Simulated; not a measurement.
Structure from Materials Project entry mp-24082 (possibly hypothetical), not relaxed further.

An input for Ta2H: DFT, LDA, PAW with the program's default frozen-core files, scalar-relativistic. The PAW files were made with PBE; their cores are remade for this functional.

Command: `dft run input.yaml --threads 1 --pin off --max-ram 4096MiB --backend cpu --events-out ev --progress --plain --runs-dir out` The run took 52 s on 1 thread of AMD EPYC (Zen 3), with other jobs on the host, peak memory 0.55 GiB.

```yaml
crystal:
  lattice:
    - [1.7204951073, -2.3714690318, 0.0]
    - [1.7204951073, 2.3714690318, 0.0]
    - [0.0, 0.0, 4.75856939]
  atoms:
    - { symbol: Ta, position: [0.0, 0.5, 0.26456977] }
    - { symbol: Ta, position: [0.5, 0.0, 0.73543023] }
    - { symbol: H, position: [0.0, 0.0, 0.0] }
kpoints:
  mp_grid: { grid: [15, 15, 9] }
  band_path:
    path:
      - [0.0, 0.0, 0.0]
      - [-0.5, 0.5, 0.0]
      - [-0.3815866944, 0.6184133056, 0.0]
      - [0.3815866944, 0.3815866944, 0.0]
      - [0.0, 0.0, 0.0]
      - [0.0, 0.0, 0.5]
      - [0.3815866944, 0.3815866944, 0.5]
      - [-0.3815866944, 0.6184133056, 0.5]
      - [-0.5, 0.5, 0.5]
    npoints: 5
scf:
  occupations: { method: fermi_dirac, width: 0.03 }
hamiltonian:
  xc: lda
  pseudopotentials: { kind: paw }
output:
  forces: true
  stress: true
  eigenvalues: true
  efg: { contact_densities: true }
```

The results part of the log:

```
SCF 1 converged in 7 iterations: F = -19381.375818 eV  dr2 = 4.82e-8
  greatest PAW one-centre occupation: 1.000 electrons in one spin orbital (limit 2), on the Ta atom at site 1 (counted from 0), in its partial waves of l = 0
NSCF: frozen V_eff on 41 k-points
SCF converged after 7 iterations
Free energy (F): -19381.375818 eV
Harris-Foulkes:  -19381.375818 eV  (|F-HF|=4.26e-8)
Internal energy: -19381.370980 eV  (E = F + TS)
E sigma→0 (E₀):  -19381.373399 eV
Entropy (-TS):   -0.004838 eV (-1.613 meV/atom)
Fermi energy:    17.331118 eV
--- Per-component energies (eV) ---
  E_band       = -238.096265
  E_kinetic    = 746.680584
  E_local      = -1166.647405  (includes V_loc(G=0)·N_el)
  E_nonlocal   = 41.623831
  E_hartree    = 398.718699
  E_xc         = -443.052806
  E_vxc        = -420.398517  (∫ρ·V_xc dr)
  E_paw        = -16298.220975  (= ΣΔE_a)
  E_vpaw       = -236.789630  (= ΣTr[D̂ρ^β])
  E_aug_tail   = -0.001003  (compensation charges beyond the density's cutoff)
  E_ewald      = -2660.989712
  E_core_change = 0.517806  (= ΣΔE_core)
  E_smearing   = -0.004838  (= −TS)
  E_closure    = 0.000000  (closes the sum)
  Σ components = -19381.375818   (vs F -19381.375818, Δ=0.00e0)
--- Forces (eV/Å), atoms counted from 1 ---
  atom   1  Ta     0.00000000     0.00000000     0.09641559
  atom   2  Ta     0.00000000     0.00000000    -0.09641559
  atom   3  H      0.00000000     0.00000000     0.00000000
  max |Σ_I F_I| component: 1.39e-17 eV/Å
--- Stress (GPa, compression-positive) ---
       -9.919707       0.000000       0.000000
        0.000000      -8.310862       0.000000
        0.000000       0.000000      -7.926488
  P = ⅓ Tr σ = -8.7190 GPa (-87.190 kbar)
--- PAW observables at the nuclei: V_zz in 10²¹ V/m², potentials from the cell's mean, atoms counted from 1 ---
  atom   1  Ta V_zz =   -10.138084   η = 0.7276   by run symmetry: allowed
            electrostatic potential = -14500.066663 V   contact ρ = 8123724.496652 e/Å³
  atom   2  Ta V_zz =   -10.138084   η = 0.7276   by run symmetry: allowed
            electrostatic potential = -14500.066663 V   contact ρ = 8123724.496652 e/Å³
  atom   3  H  V_zz =    -0.442975   η = 0.3357   by run symmetry: allowed
            electrostatic potential = -55.937868 V   contact ρ = 2.908170 e/Å³
--- Band table (eV; the first three rows and the last of 320) ---
  k-point 0: bands = ["-49.9996", "-49.9051", "-17.0509", "-16.3698", "-16.0771", "-16.0597", "-16.0435", "-16.0072", "7.7355", "12.9428", "14.2949", "16.8056", "17.5342", "17.5856", "18.1798", "20.2755", "20.8617", "21.0137"]
  k-point 1: bands = ["-49.9973", "-49.9074", "-17.0244", "-16.3613", "-16.0904", "-16.0787", "-16.0440", "-16.0141", "7.8433", "12.8504", "14.3683", "16.6159", "17.5298", "17.6571", "18.1772", "20.2842", "20.8204", "20.9587"]
  k-point 2: bands = ["-49.9907", "-49.9141", "-16.9480", "-16.3377", "-16.1775", "-16.0862", "-16.0458", "-16.0300", "8.1469", "12.5527", "14.5779", "16.2990", "17.3078", "18.0212", "18.1211", "20.3144", "20.5405", "20.9637"]
  k-point 319: bands = ["-49.8937", "-49.8616", "-16.9072", "-16.8188", "-16.6249", "-16.5184", "-16.4627", "-16.3040", "10.9406", "14.3195", "14.4177", "15.3567", "17.1850", "18.0663", "18.2881", "19.0406", "23.0698", "23.4884"]
```
